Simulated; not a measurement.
# Zn (Im-3m): equation of state

Aim: energy against volume of Zn in PBEsol, for its equilibrium volume and stiffness.

All numbers are computed with an electronic-structure code; they aren't measurements. Logs are shortened: lines on timing, memory, paths and dates and some standing lists are left out, and cuts for length are marked.

**1. Starting point**

Symmetry: Im-3m, No. 229, cubic system. Conventional cell: a = 3.138 Å, b = 3.138 Å, c = 3.138 Å, α = 90.00°, β = 90.00°, γ = 90.00°. Around Zn (site symmetry m-3m) lie 8 Zn at 2.72 Å.

This isn't the form of Zn at room conditions, which is hcp.

**2. Equation of state, PBEsol**

Potentials or basis: all-electron LAPW, scalar-relativistic.

This step only gathers the single runs of the series.

Results:

* Equilibrium volume: 14.24 Å³/atom (rough: see the caveat)
* Bulk modulus: 78 GPa (rough)

Energy against volume, from the lowest point:
```csv
volume (Å³/atom),energy (meV/atom)
14.524,0.00
14.833,4.16
15.142,10.88
15.451,19.80
15.760,30.72
16.069,43.37
16.378,57.51
```

Caveat: the minimum lies near or beyond the end of the volumes run.

The PBEsol equation of state behind this needed 55 s on one thread of Arm Neoverse N1. The host was shared, so the time is rough. The program was a development build.
